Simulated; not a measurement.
Crystal: GaP.

```
CELL_PARAMETERS angstrom
3.84172 0.00000 0.00000
-1.92086 3.32703 0.00000
0.00000 0.00000 6.33293
ATOMIC_POSITIONS crystal
Ga 0.33333 0.66667 0.00005
Ga 0.66667 0.33333 0.50005
P 0.33333 0.66667 0.37395
P 0.66667 0.33333 0.87395
```

Measurements of this composition are mostly on another form, of space group No. 216.

```yaml
Program: an electronic-structure code
Task: relaxation of cell and atoms
Functional: PBE-EpsX
Potentials_or_basis: built-in PAW
Cutoff: "420 eV (not typed: the program's choice for these potentials)"
k_mesh: 4 × 4 × 2
Occupations: fermi-dirac, width 0.05 eV
Spin: no spin polarisation
```

At the start: volume 20.24 Å³/atom.

**Question.** How do energy, volume and symmetry change on relaxing?

**Answer.** It ends after 5 steps and the volume is 20.68 Å³/atom (+2.2 %); space group P6_3mc (No. 186, to 0.05 Å).

Step by step:
| step | energy change (eV) | largest force (eV/Å) | volume (Å³) |
| --- | --- | --- | --- |
| 1 | 0.0000 | 0.0055 | 80.94 |
| 2 | -0.0100 | 0.0352 | 82.26 |
| 3 | -0.0109 | 0.0099 | 82.75 |
| 4 | -0.0109 | 0.0038 | 82.74 |
| 5 | -0.0115 | 0.0038 | 82.74 |

Final structure:
```
CELL_PARAMETERS angstrom
3.87847 0.00000 0.00000
-1.93923 3.35885 0.00000
0.00000 0.00000 6.35120
ATOMIC_POSITIONS crystal
Ga 0.33333 0.66667 0.99959
Ga 0.66667 0.33333 0.49959
P 0.33333 0.66667 0.37441
P 0.66667 0.33333 0.87441
```

Caveat: the k mesh is coarse (spacing up to 0.50 Å⁻¹), so the values aren't converged, least of all with exact exchange; the plane-wave basis is chosen anew once the cell has moved, so the energies of steps on either side of that aren't comparable; the PAW data sets come from PBE, with cores solved anew for the run's functional, which leaves a small shift of forces and pressure.

Timing: the PBE-EpsX cell relaxation behind this (4 atoms in its input) took 2.6 min of wall time on 2 threads of Arm Neoverse V1, with a peak memory of 0.92 GiB. Launch command: `dft run input.yaml --threads 2 --pin off --max-ram 5632MiB --backend cpu --events-out ev --progress --plain --runs-dir out`. The host was shared, and the program was a development build.
